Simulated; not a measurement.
Before relaxation, Pt put at a hollow P-P-Mo site (MoP, P-6m2 (No. 187), (1 0 1) face):

```yaml
crystal:
  lattice:
    - [3.20623, 0.00000, 0.00000]
    - [-1.60312, 4.21724, 0.00000]
    - [0.00000, 0.00000, 25.61798]
  atoms:
    - { symbol: P, position: [0.43063, 0.86126, 0.33180] }
    - { symbol: Mo, position: [0.71675, 0.43351, 0.34539] }
    - { symbol: P, position: [0.14738, 0.29476, 0.41338] }
    - { symbol: Mo, position: [0.43351, 0.86701, 0.42697] }
    - { symbol: P, position: [0.86337, 0.72644, 0.49430] }
    - { symbol: Mo, position: [0.15026, 0.30062, 0.50828] }
    - { symbol: P, position: [0.57277, 0.14641, 0.58494] }
    - { symbol: Mo, position: [0.85951, 0.71903, 0.58347] }
    - { symbol: Pt, position: [0.00168, 0.00395, 0.68721] }
```

These are results of DFT PBEsol, scalar-relativistic, plane waves, PAW, not measurements. Settings: cutoff 420 eV, Γ-centred mesh 10×7×1 on the computed 9-atom cell, Gaussian smearing of 0.10 eV; no spin polarisation. The cell repeats along c with a dipole correction in the vacuum.

Atoms 1, 2, 3, 4 (counted from 1) are held. The cell is fixed. Force threshold 0.03 eV/Å.

Task: Where does it end?

Result: The energy falls by 2.475 eV in 12 steps, to:

```xyz
9
Lattice="3.2062 0.0000 0.0000 -1.6031 4.2172 0.0000 0.0000 0.0000 25.6180" Properties=species:S:1:pos:R:3 pbc="T T T"
P     0.0000    3.6321    8.5000
Mo    1.6031    1.8282    8.8483
P     0.0000    1.2431   10.5899
Mo    0.0000    3.6564   10.9382
P     1.6032    3.0578   12.6668
Mo   -0.0004    1.2509   13.0186
P     1.6036    0.6027   14.9321
Mo    1.6031    3.0399   15.0009
Pt    0.0004    1.3613   16.4928
```

The end is the local minimum or symmetric point that this start leads to. The slab is only 6.6 Å thick, so the energy isn't converged with thickness.

Spin–orbit coupling is left out, which can shift energies with elements as heavy as these.

Cost: 1 run of about 17 core-minutes, on Arm Neoverse V2 (shared hosts).